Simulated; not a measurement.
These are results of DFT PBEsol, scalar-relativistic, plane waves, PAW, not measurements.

Plane waves to 420 eV, a k mesh through Γ of 15×15×6 on the computed 3-atom cell and Gaussian smearing (0.10 eV); no spin polarisation.

Structure with the computed forces (eV/Å) in the last three columns:

```xyz
3
Lattice="3.6795 0.0000 0.0000 -1.8397 3.1865 0.0000 0.0000 0.0000 6.9186" Properties=species:S:1:pos:R:3:forces:R:3 pbc="T T T" pressure_GPa=-12.68
Ta    0.0000    0.0000    0.0000    0.0000    0.0000    0.0000
Se    1.8397    1.0622    5.2124    0.0000    0.0000    1.6530
Se    0.0000    2.1243    1.7062    0.0000    0.0000   -1.6530
```

Stress tensor (GPa, compression positive):

```
-12.97   0.00   0.00
  0.00 -12.97   0.00
  0.00   0.00 -12.10
```

Spin–orbit coupling is left out, which can shift energies with elements as heavy as these. The cell holds layers, and where no dispersion correction was added their binding is poorly described. Spin polarisation was left out, and a magnetic state may lie lower.

Run time: the PBEsol single point behind this (3 atoms in its input) took 11 s on one thread (processor not recorded). The program was a development build.
